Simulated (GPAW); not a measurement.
Crystal: MnNi3.

```
Ni Mn
1.0
     3.59300    0.00000    0.00000
     0.00000    3.59300    0.00000
     0.00000    0.00000    3.59300
Ni Mn
3 1
Direct
  0.50000 0.50000 0.00000
  0.50000 0.00000 0.50000
  0.00000 0.50000 0.50000
  0.00000 0.00000 0.00000
```

Base run:

```yaml
Program: GPAW 26.7.0
Functional: PBEsol
Potentials_or_basis: PAW data sets generated in the run's folder for this functional
Cutoff: 600 eV
Basis: pw
k_mesh: 7 × 7 × 7
Occupations: fermi-dirac, width 0.05 eV
Spin: collinear spin, random start
Starting_moments: "[-0.71, -0.73, 0.48, 2.08] μB"
```

Its results: band gap on the k mesh none (metal or under the smearing width); pressure -11.6 GPa.

Question: The run is repeated on the same cell with these changes: spin from collinear spin, random start to no spin polarisation. What comes out?

Answer: Band gap on the k mesh none (metal or under the smearing width); pressure -20.6 GPa.

Caveats: the stock nickel data set gives pressures a few GPa off other programs.

Timing: of two timed runs behind this (PBEsol single point; inputs of 4 atoms), the shorter took 58 s of wall time and the longer 7.9 min, on one thread of Arm Neoverse V1. The hosts were shared, so the times are rough.
